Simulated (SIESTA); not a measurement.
## SnAu5 under changes of volume

One of the cells (18.238 Å³/atom); the others are scaled copies at fixed shape and fractional positions:

```
CELL_PARAMETERS angstrom
2.56286 1.47967 4.80931
-2.56286 1.47967 4.80931
0.00000 -2.95934 4.80931
ATOMIC_POSITIONS crystal
Au 0.17365 0.82635 0.50000
Au 0.82635 0.50000 0.17365
Au 0.50000 0.17365 0.82635
Au 0.33070 0.33070 0.33070
Au 0.66930 0.66930 0.66930
Sn 0.00000 0.00000 0.00000
```

- Program: SIESTA 5.4.2
- Functional: PBEsol
- Potentials or basis: PseudoDojo 0.4 standard (PBEsol files)
- Basis: DZP (energy shift 0.003 Ry; two zetas on semicore shells)
- Grid cutoff: 800 Ry
- Energy shift: 0.003 Ry
- k mesh: 6 × 6 × 6
- Occupations: fermi-dirac, width 0.05 eV
- Spin: no spin polarisation

```csv
volume (Å³/atom),energy over the lowest point (meV/atom),pressure (GPa),largest force (eV/Å)
16.807,?,?,?
17.165,19.99,8.3,0.094
17.523,5.76,4.5,0.082
18.238,0.00,-1.7,0.036
18.595,6.69,-4.2,0.054
18.953,18.74,-6.5,0.057
```

**Question.** What does the run at 16.807 Å³/atom give?

**Answer.** Energy over the lowest point 43.14 meV/atom; pressure 12.6 GPa; largest force 0.125 eV/Å.

Worked out: A Birch-Murnaghan fit of order 3 (a polynomial in V^(-2/3)) to the other rows has its minimum at 18.02 Å³/atom with B0 = V·E''(V) = 148 GPa and B' = 5.4 at fixed shape and positions, which overstates the stiffness. It gives 43.20 meV/atom at 16.807 Å³/atom, against the run's 43.14, and -dE/dV = 12.6 GPa, against 12.6.

Energies are extrapolated to zero smearing.

Caveats: short orbitals over semicore shells can move pressures by several GPa; the basis of atomic orbitals isn't converged, which shifts pressures, moduli and gaps.

Timing: 6 timed runs behind this (PBEsol single point; inputs of 6 atoms) took 2.7 to 3.4 min of wall time each (median 3 min), on one thread of Arm Neoverse V1. Launch command of the longest: `siesta SnAu5.fdf > SnAu5.out 2>&1`. The hosts were shared with other jobs.
